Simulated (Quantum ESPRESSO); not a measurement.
**CrClO: equation of state with PBEsol**

CrClO:

```
Cr Cl O
1.0
     3.19008    0.00000    0.00000
     0.00000    3.86656    0.00000
     0.00000    0.00000    7.95246
Cr Cl O
2 2 2
Direct
  0.50000 0.50000 0.89396
  0.00000 0.00000 0.10604
  0.50000 0.00000 0.31858
  0.00000 0.50000 0.68142
  0.00000 0.50000 0.05218
  0.50000 0.00000 0.94782
```

The cell is a database's computed one.

```json
{
 "Program": "Quantum ESPRESSO 7.5",
 "Task": "equation of state",
 "Functional": "PBEsol",
 "Potentials or basis": "GBRV 1.5 PBEsol",
 "Cutoff": "612 eV",
 "Density cutoff": "4898 eV",
 "k mesh": "8 × 7 × 4",
 "Occupations": "fermi-dirac, width 0.05 eV",
 "Spin": "collinear spin, ferromagnetic start",
 "Starting moments": "[3.0, 3.0, 0.0, 0.0, 0.0, 0.0] μB"
}
```

```
Equilibrium volume                        : 16.00 Å³/atom
Bulk modulus at fixed shape and positions : 118 GPa
Pressure derivative of the bulk modulus   : 4.5
```

Energy against volume, from the lowest point:
```csv
volume (Å³/atom),energy (meV/atom)
15.368,9.90
15.694,2.21
16.021,0.00
16.348,2.68
16.675,9.74
17.002,20.71
17.329,35.18
```

All runs of the series together: 25 min on 2 threads of Arm Neoverse V1, on a shared host.

Caveat: the cell was scaled at fixed shape and fractional positions, which overstates the stiffness of a crystal with free parameters, most of all of layers and chains; this functional lacks dispersion, which binds the layers, so the pressure and a relaxed spacing across them are unreliable.
